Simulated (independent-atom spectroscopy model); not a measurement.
Line intensities are computed for a thin foil, without absorption or detector efficiency. Only a fixed set of main lines is modelled (Kα, Kβ; from Sc Lℓ, Lη, Lα, Lβ1-4,6,15, Lγ1-3; from Gd Mα and Mβ, which are rough), and Siegbahn partners within 80 eV are merged at their weighted mean. Lines under 0.5 % are left out. Conditions: 100 keV beam, spectrum up to 40 keV.

Problem. Every element of the compound shows at least one peak. Which elements are present, and in what ratio?

```
energy (keV)  relative intensity
       0.277                47.0
       2.503                 2.2
       2.660                0.65
       2.838                58.5
       2.990                21.7
       3.062                 5.0
       3.172                 4.7
       3.329                 1.8
       3.553                0.87
       3.795                 3.8
       4.142                 1.2
       4.285               100.0
       4.620                44.4
       4.690                17.5
       4.781                0.85
       4.935                15.2
       5.281                 6.9
       5.549                 3.9
      21.020                 5.3
      21.177                10.1
      23.809                 2.7
      30.625                 5.0
      30.973                 9.3
      34.964                 2.7
      35.819                0.57
```

In this model the signal per atom, relative to the largest, is 0.402 for the peak at 0.277, 1.00 for the peak at 2.838, 0.855 for the peak at 4.285.

Solution. Cs₂PdC₂. Assignments: 0.277 C Kα1,2, 2.503 Pd Lℓ, 2.660 Pd Lη, 2.838 Pd Lα1,2, 2.990 Pd Lβ1, 3.062 Pd Lβ3,4, 3.172 Pd Lβ2,15, 3.329 Pd Lγ1, 3.553 Pd Lγ2,3, 3.795 Cs Lℓ, 4.142 Cs Lη, 4.285 Cs Lα1,2, 4.620 Cs Lβ1, 4.690 Cs Lβ3,4, 4.781 Cs Lβ6, 4.935 Cs Lβ2,15, 5.281 Cs Lγ1, 5.549 Cs Lγ2,3, 21.020 Pd Kα2, 21.177 Pd Kα1, 23.809 Pd Kβ1,3, 30.625 Cs Kα2, 30.973 Cs Kα1, 34.964 Cs Kβ1,3, 35.819 Cs Kβ2. Intensity over signal per atom gives C 47.0/0.402 ≈ 120, Pd 58.5/1.00 ≈ 58, Cs 100.0/0.855 ≈ 120, in the ratio 2 : 1 : 2.
